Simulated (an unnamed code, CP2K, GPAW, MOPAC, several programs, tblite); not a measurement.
**ZnSnP2 from cheap methods to r2SCAN**

ZnSnP2 is computed with 10 methods, up to r2SCAN.

Program: MOPAC, tblite, CP2K, the unnamed code, GPAW (versions at each run). Level of theory: no spin polarisation, static lattice; gaps from single points on the cell relaxed beforehand with r²SCAN. These are calculated values, not measurements.

2 further runs of the same task are left out: 2 that didn't finish.

## Step 1: The structure to begin with

The structure is tetragonal, space group I-42d (No. 122). The conventional cell has a = 5.650 Å, b = 5.650 Å, c = 11.327 Å, α = 90.00°, β = 90.00°, γ = 90.00°. Zn (site symmetry -4) has 4 P at 2.38 Å as nearest neighbours. Sn (site symmetry -4) is surrounded by 4 P at 2.52 Å. Around P (site symmetry 2) lie 2 Zn at 2.38 Å and 2 Sn at 2.52 Å.

Coordinates:

```
CELL_PARAMETERS angstrom
-2.82521 2.82521 5.66357
2.82521 -2.82521 5.66357
2.82521 2.82521 -5.66357
ATOMIC_POSITIONS crystal
Zn 0.75000 0.25000 0.50000
Zn 0.00000 0.00000 0.00000
Sn 0.25000 0.75000 0.50000
Sn 0.50000 0.50000 0.00000
P 0.37500 0.35326 0.47826
P 0.64674 0.12500 0.02174
P 0.10326 0.62500 0.97826
P 0.87500 0.89674 0.52174
```

The structure type (database structure) is imposed and need not be the compound's stable one.

**Question.** The methods are PM6, PM7, GFN1-xTB (tblite), GFN2-xTB (tblite), PBE/DZVP, PBE/SZV, coarse PBE, GLLB-SC, PBE, r2SCAN. What gap does r2SCAN give on this cell, and which other methods (full PBE left aside) come nearest to r2SCAN and farthest in gap, volume and bulk modulus?

| quantity | value |
| --- | --- |
| r2SCAN | gap 1.25 eV, 22.60 Å³/atom, B₀ 76 GPa |
| gap: nearest and farthest of the other methods | PBE/SZV (-0.17 eV), PM7 (+4.54 eV) |
| volume: nearest and farthest of the other methods | PM7 (+3.7 %), PBE/SZV (+8.6 %) |
| bulk modulus: nearest and farthest of the other methods | GFN1-xTB (tblite) (-9 %), PM7 (+102 %) |

In words: For the gap, of the 8 methods compared (full PBE left aside), PBE/SZV comes nearest to r2SCAN and PM7 is farthest. Among the 4 methods compared for the volume (full PBE left aside), PM7 is nearest to r2SCAN and PBE/SZV farthest. Among the 4 methods compared for the bulk modulus (full PBE left aside), GFN1-xTB (tblite) is nearest to r2SCAN and PM7 farthest. A minimal basis or a coarse cutoff and mesh shifts results by its own error, so closeness to r2SCAN can be chance. Cluster runs see only the k-points that fold onto the zone centre, so their gaps can miss the band edges. GLLB-SC is compared with its derivative discontinuity added. No volume is given for PM6, GFN2-xTB (tblite), coarse PBE, which can hide a larger miss. CPU times: r2SCAN (73 s). GFN1-xTB (tblite) disagrees with r2SCAN even on whether there is a gap. r2SCAN is a yardstick, not the truth: it usually gives gaps below the measured ones. Spin-orbit coupling is left out throughout.

Hardware used for the timed runs behind this: 1 to 2 threads of Arm Neoverse V1. The hosts were shared, and the unnamed code was a development build.
